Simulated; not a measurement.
## Bands of GaSb

```
Ga Sb
1.0
     0.00000    3.05900    3.05900
     3.05900    0.00000    3.05900
     3.05900    3.05900    0.00000
Ga Sb
1 1
Direct
  0.00000 0.00000 0.00000
  0.75000 0.75000 0.75000
```

Atoms are numbered in the order listed.

The cell is COD entry 9008847, as deposited and not checked against the literature; nothing was relaxed. It differs from other determinations.

No spin–orbit coupling, which matters for the heavy atoms here.

The calculation used DFT, PBE, all-electron LAPW, scalar-relativistic.

The runs use a Γ-centred 12×12×12 k mesh, Fermi–Dirac smearing of 0.08 eV, basis error target 1 meV/atom, no spin polarisation.

Points in fractions of the reciprocal vectors of this cell: Γ (0, 0, 0), X (-0.5, -0.5, 0), U (-0.375, -0.375, 0.25), K (-0.375, 0, 0.375), L (0, 0, 0.5), W (-0.5, -0.25, 0.25). The path joins them by straight lines in the order Γ–X–U–K–Γ–L–W–X; legs that retrace an earlier one aren't tabulated. Energies are in eV from the top of the valence band.

Q: List the levels at Γ between -14 and 2.5 eV.

A: -11.48, 0.00 (×3), 0.04.

Q: List the levels at X between -14 and 2.5 eV.

A: -9.03, -6.80, -2.57 (×2), 0.92, 1.26.

Q: List the levels at W between -14 and 2.5 eV.

A: -8.99, -6.66, -3.34, -3.12.

Q: What is the band gap?

A: 0.04 eV, direct at Γ (so small a gap may close at points that the mesh and path miss).

The run behind this (2 atoms in its input) took 41 s (wall time) on one thread of Arm Neoverse V2, with a peak memory of 0.42 GiB. Launch command: `dft run input.yaml --threads 1 --pin off --max-ram 2048MiB --backend cpu --events-out ev --progress --plain --runs-dir out`. The host was shared, so the time is rough. The program was a development build.
